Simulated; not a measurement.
Method: DFT PBE, scalar-relativistic, plane waves, PAW. Settings: cutoff 420 eV, Γ-centred meshes spaced at most about 0.3 Å⁻¹, and about 0.25 Å⁻¹ or finer for metals (2π included), Gaussian smearing. No spin polarisation.

Temperature and zero-point effects are left out.

Two relaxed structures of GeSbTe₃:

A.

```xyz
5
Lattice="2.0775 1.1994 10.4006 -2.0775 1.1994 10.4006 0.0000 -2.3988 10.4006" Properties=species:S:1:pos:R:3 pbc="T T T"
Ge    0.0000    0.0000   18.7157
Sb    0.0000    0.0000   12.3383
Te    0.0000    0.0000   31.1746
Te    0.0000    0.0000   24.5691
Te    0.0000    0.0000    6.8074
```

B.

```xyz
5
Lattice="4.1847 0.0000 0.0000 0.0000 4.1847 0.0000 0.0000 0.0000 9.2016" Properties=species:S:1:pos:R:3 pbc="T T T"
Ge    0.0000    0.0000    0.0000
Sb    2.0924    2.0924    4.6008
Te    2.0924    2.0924    1.4948
Te    2.0924    2.0924    7.7068
Te    0.0000    0.0000    4.6008
```

Question: Which is lower in energy, and by how much?

Answer: A is lower, by 235 meV/atom. A has Ge and Sb ordered on tetradymite sites, space group R3m (No. 160), 31.1 Å³/atom and no gap on its mesh; B has space group P4/mmm (No. 123), 32.2 Å³/atom and no gap. Counting all near atoms (for each partner element, those within 1.25 times its shortest distance or 1.15 times the sum of covalent radii, where it is the nearest in units of that sum or under 1.3; a plus sign parts groups by distance over the sum of covalent radii; the shortest distance is added where it exceeds 1.18 times the sum of covalent radii; a slash parts the counts of unlike sites), A has Ge 6, Sb 6, Te 3/6 and B has Ge 8 from 3.3 Å, Sb 6, Te 4/2+4. B holds Te–Te pairs (shortest 2.99 Å); in A the shortest Te–Te distance is 3.87 Å. In A, around Ge lie 3 Te at 2.83 Å and 3 Te at 3.16 Å; Sb is surrounded by 6 Te at 3.02–3.10 Å; around Te on its first site lie 3 Sb at 3.10 Å and 3 Ge at 3.16 Å; 2 more sites not described. In B, Ge is surrounded by 8 Te at 3.32 Å; around Sb lie 6 Te at 2.96–3.11 Å; around Te on a site of symmetry 4mm lie 1 Te at 2.99 Å, 1 Sb at 3.11 Å and 4 Ge at 3.32 Å; 1 more site not described. Origin: A, reached from a Materials Project cell; B, invented.

Weakly bound directions are ill-defined at this level, which has no dispersion term (R3m), and this can change margins and order among such cells. Spin–orbit coupling, which can matter for Sb and Te, is left out. In R3m, P4/mmm an odd number of electrons in the primitive cell allows no gap without spin; a larger cell or a magnetic state could open one. Cells relaxed within their symmetry can be saddle points.
